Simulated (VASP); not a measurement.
Write the native input for VASP 6.6.1 that does the following.

```
Task                      : relaxation of the atoms
Functional                : PBE
Potentials or basis       : VASP PAW PBE potentials, release 64 (Bi_d, Se)
Cutoff                    : 520 eV
k mesh                    : 5 × 5 × 1
Occupations               : fermi-dirac, width 0.05 eV
Spin                      : no spin polarisation
Dipole correction         : yes
Atoms held fixed (from 0) : [0, 1, 4]
Further INCAR settings    : ALGO = Fast; EDIFF = 1e-06; IBRION = 2; EDIFFG = -0.01; NSW = 40
```

The structure of Bi2Se lies in POSCAR:

```
Bi2Se
1.0
    4.2553693368      0.0000000000      0.0000000000
    0.2110064524      4.2501346413      0.0000000000
    0.0000000000      0.0000000000     34.4981279000
Bi Se
4 2
Selective dynamics
Direct
    0.3035169926      0.3035169926      0.2174031015  F F F
    0.0214351598      0.0214351598      0.4508325189  F F F
    0.4659930687      0.4659930687      0.5491674811  T T T
    0.1839112359      0.1839112359      0.7825968985  T T T
    0.4968376873      0.4968376873      0.4677856787  F F F
    0.9905905412      0.9905905412      0.5322143213  T T T
```

The input as run:

INCAR

```
PREC = Accurate ; ENCUT = 520
EDIFF = 1E-6 ; ISMEAR = -1
SIGMA = 0.05 ; LREAL = F
LASPH = T ; NELM = 60
ALGO = Fast ; ISIF = 2
LWAVE = F ; LCHARG = F
LDIPOL = T ; IDIPOL = 3
DIPOL = 0.5 0.5 0.500 ; GGA = PE
IBRION = 2 ; NSW = 40
EDIFFG = -0.01
```

KPOINTS

```
Automatic mesh
0
Gamma
  5 5 1
```

Potentials or basis: VASP PAW PBE potentials, release 64 (Bi_d, Se).

Run with:

```console
$ cat potpaw_PBE.64/Bi_d/POTCAR potpaw_PBE.64/Se/POTCAR > POTCAR
$ mpirun -np 1 vasp_std > vasp.out
```

Results of the run:

```json
{
  "Energy gained by relaxing": "14.2 meV/atom",
  "Ionic steps": "19",
  "Band gap on the k mesh": "none (metal or under the smearing width)"
}
```

Caveat: spin-orbit coupling is left out, which moves the levels of the heavy elements.

Wall time 65 min on 1 thread of AMD EPYC 7R43 64-Core Processor (Zen 3) (shared host), peak memory 0.71 GiB.
